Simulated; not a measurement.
**CsHgBr3: course of a relaxation**

All numbers below come from DFT PBEsol, scalar-relativistic, plane waves, PAW. (420 eV cutoff, 6×6×6 k-mesh, Gaussian smearing of 0.10 eV, no spin polarisation)

What was changed: biaxial strain in the a-b plane, c and atoms relaxed: +3.0 %.

Spin–orbit coupling is left out, which can shift energies with elements as heavy as these.

Command:

```bash
dft run input.yaml --threads 1 --pin off --max-ram 2560MiB --backend cpu --events-out ev --progress --plain --runs-dir out
```

Input:

```yaml
crystal:
  lattice:
    - [5.6999648184, 0.0, 0.0]
    - [0.0, 5.6999648184, 0.0]
    - [0.0, 0.0, 5.4343353899]
  atoms:
    - { symbol: Cs, position: [0.0, 0.0, 0.0] }
    - { symbol: Hg, position: [0.5, 0.5, 0.5] }
    - { symbol: Br, position: [0.0, 0.5, 0.5] }
    - { symbol: Br, position: [0.5, 0.0, 0.5] }
    - { symbol: Br, position: [0.5, 0.5, 0.0] }
basis:
  ecutwfc: 420
kpoints:
  mp_grid: { grid: [6, 6, 6] }
hamiltonian:
  xc: pbesol
scf:
  occupations: { method: gaussian, width: 0.1 }
output:
  forces: true
  stress: true
  eigenvalues: true
  write_density: true
  write_potential: true
  elf: true
  volumetric_format: npy
relax:
  adjacent_minimum: "off"
  f_tol: 0.008
  max_steps: 40
  cell: { stress_tol: 0.015, fix: [a, b, gamma] }
```

F is the free energy. Steps run on the plane waves of an earlier cell, but the last one, and at times one on the way, on a freshly chosen basis, so a repeated geometry can differ a little in energy. The held parts of the cell keep their stress, so P needn't end at zero.

Steps:

| step | F − F(1) (eV) | largest force component (eV/Å) | V (Å³/atom) | P (GPa) |
| --- | --- | --- | --- | --- |
| 1 | 0.0000 | 0.000 | 35.312 | -0.98 |
| 2 | -0.0003 | 0.000 | 35.241 | -0.93 |
| 3 | -0.0004 | 0.000 | 35.184 | -0.88 |
| 4 | -0.0004 | 0.000 | 35.184 | -0.88 |

Relaxed structure:

```
CELL_PARAMETERS angstrom
5.69996 0.00000 0.00000
0.00000 5.69996 0.00000
0.00000 0.00000 5.41464
ATOMIC_POSITIONS crystal
Cs 0.00000 0.00000 0.00000
Hg 0.50000 0.50000 0.50000
Br 0.00000 0.50000 0.50000
Br 0.50000 0.00000 0.50000
Br 0.50000 0.50000 0.00000
```

Symmetry: P4/mmm, No. 123, tetragonal system. Conventional cell: a = 5.700 Å, b = 5.700 Å, c = 5.415 Å, α = 90.00°, β = 90.00°, γ = 90.00°. Around Cs (site symmetry 4/mmm) lie 12 Br at 3.93 to 4.03 Å. Hg (site symmetry 4/mmm) is surrounded by 6 Br at 2.71 to 2.85 Å. Br (site symmetry mmm) has 2 Hg at 2.85 Å as nearest neighbours. Br (site symmetry 4/mmm) is surrounded by 2 Hg at 2.71 Å.

The run converged. The run took 58 s on 1 thread of Arm Neoverse V1, with other jobs on the host, peak memory 0.51 GiB.